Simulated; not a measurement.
# YMn4Al8 (I4/mmm): equation of state

The task here is to estimate one member of a computed series from the others.

Program: an electronic-structure code. Level of theory: DFT PBE, scalar-relativistic, plane waves, PAW. These are calculated values, not measurements.

### Starting point

Symmetry: I4/mmm, No. 139, tetragonal system. The conventional cell has a = 8.783 Å, b = 8.783 Å, c = 5.169 Å, α = 90.00°, β = 90.00°, γ = 90.00°. Y (site symmetry 4/mmm) has 12 Al at 2.96 to 3.25 Å and 8 Mn at 3.36 Å as nearest neighbours. Mn (site symmetry 2/m) is surrounded by 8 Al at 2.56 to 2.66 Å and 2 Mn at 2.58 Å. Around Al (site symmetry m2m) lie 4 Mn at 2.66 Å and 5 Al at 2.76 to 2.87 Å and 1 Y at 2.96 Å. Al (site symmetry m2m) is surrounded by 4 Mn at 2.56 Å and 6 Al at 2.76 to 2.81 Å.

Structure file:

```cif
data_structure
_symmetry_space_group_name_H-M 'I4/mmm'
_symmetry_Int_Tables_number 139
_cell_length_a 8.7828
_cell_length_b 8.7828
_cell_length_c 5.1686
_cell_angle_alpha 90.000
_cell_angle_beta 90.000
_cell_angle_gamma 90.000
_cell_volume 398.69
loop_
_atom_site_label
_atom_site_type_symbol
_atom_site_symmetry_multiplicity
_atom_site_Wyckoff_symbol
_atom_site_fract_x
_atom_site_fract_y
_atom_site_fract_z
_atom_site_occupancy
Y1 Y 2 a 0.00000 0.00000 0.00000 1
Mn1 Mn 8 f 0.75000 0.75000 0.75000 1
Al1 Al 8 i 0.83679 0.50000 0.50000 1
Al2 Al 8 j 0.27487 0.50000 0.00000 1
```

This cell comes from an earlier session at PBE: 15.334 Å³/atom at -0.01 GPa, on a 8×8×8 mesh.

Volume factors to run: 0.980, 1.020, 0.960, 1.040.

The first run:

File input.yaml:

```yaml
crystal:
  lattice:
    - [-4.3619270752, 4.3619270752, 2.5669613695]
    - [4.3619270752, -4.3619270752, 2.5669613695]
    - [4.3619270752, 4.3619270752, -2.5669613695]
  atoms:
    - { symbol: "Y", position: [0.0, 0.0, 0.0] }
    - { symbol: Mn, position: [0.5, 0.5, 0.5], spin: 2.23 }
    - { symbol: Mn, position: [0.5, 0.0, 0.0], spin: 2.23 }
    - { symbol: Mn, position: [0.0, 0.5, 0.0], spin: 2.23 }
    - { symbol: Mn, position: [0.0, 0.0, 0.5], spin: 2.23 }
    - { symbol: Al, position: [0.0, 0.336794254, 0.336794254] }
    - { symbol: Al, position: [0.336794254, 0.0, 0.336794254] }
    - { symbol: Al, position: [0.663205746, 0.0, 0.663205746] }
    - { symbol: Al, position: [0.0, 0.663205746, 0.663205746] }
    - { symbol: Al, position: [0.5, 0.2748685628, 0.7748685628] }
    - { symbol: Al, position: [0.2748685628, 0.5, 0.7748685628] }
    - { symbol: Al, position: [0.7251314372, 0.5, 0.2251314372] }
    - { symbol: Al, position: [0.5, 0.7251314372, 0.2251314372] }
basis:
  ecutwfc: 420
  ecutrho_ratio: 4
kpoints:
  mp_grid: { grid: [8, 8, 8] }
hamiltonian:
  xc: pbe
scf:
  occupations: { method: gaussian, width: 0.05 }
output:
  forces: true
  stress: true
  eigenvalues: true
  populations: true
magnetization:
  spin_polarized: true
relax:
  f_tol: 0.01
  max_steps: 40
  cell: { stress_tol: 0.1, fix: [volume] }
```

Launch:

```bash
$ dft run input.yaml --threads 8 --pin off --max-ram 22528MiB --backend cpu --events-out ev --progress --plain --runs-dir out
```

Among the steps run: Volume × 0.980; Scaling the volume by 1.020; Volume × 0.960; At 1.040 of the relaxed volume.

One of the session's tables, all rows but one given; the rest of the session is left out.

It belongs to the step «The fit». 

| volume (Å³/atom) | energy (meV/atom) | pressure (GPa) | moment of atom 2 (μB) |
| --- | --- | --- | --- |
| 14.721 | 8.38 | 4.55 | 1.85 |
| 15.028 | 2.05 | 2.15 | 1.95 |
| 15.334 | 0.00 | -0.01 | 2.03 |
| 15.641 | ? | ? | ? |
| 15.948 | 7.57 | -3.78 | 2.18 |

**Question.** Estimate the row for volume (Å³/atom) = 15.641.

Worked estimate for «energy (meV/atom)». A straight line through the neighbours (15.334, 0.00) and (15.948, 7.57) gives 0.00 + (7.57 − 0.00) × (15.641 − 15.334) / (15.948 − 15.334) = 3.79; a parabola fitted to 3 rows on both sides gives 1.84.

**Answer.** energy (meV/atom): 1.95; pressure (GPa): -2.00; moment of atom 2 (μB): 2.10. In «energy (meV/atom)» the line misses by +1.84 and the parabola by -0.11.

To keep in mind: Warnings in the runs' records: stability check not made.

Cost: 5 of the runs behind this (inputs of 13 atoms) took 23 to 34 s of wall time each (median 25 s), on 8 threads of AMD EPYC 9R45 (Zen 5). The hosts were shared, so the times are rough. The program was a development build.
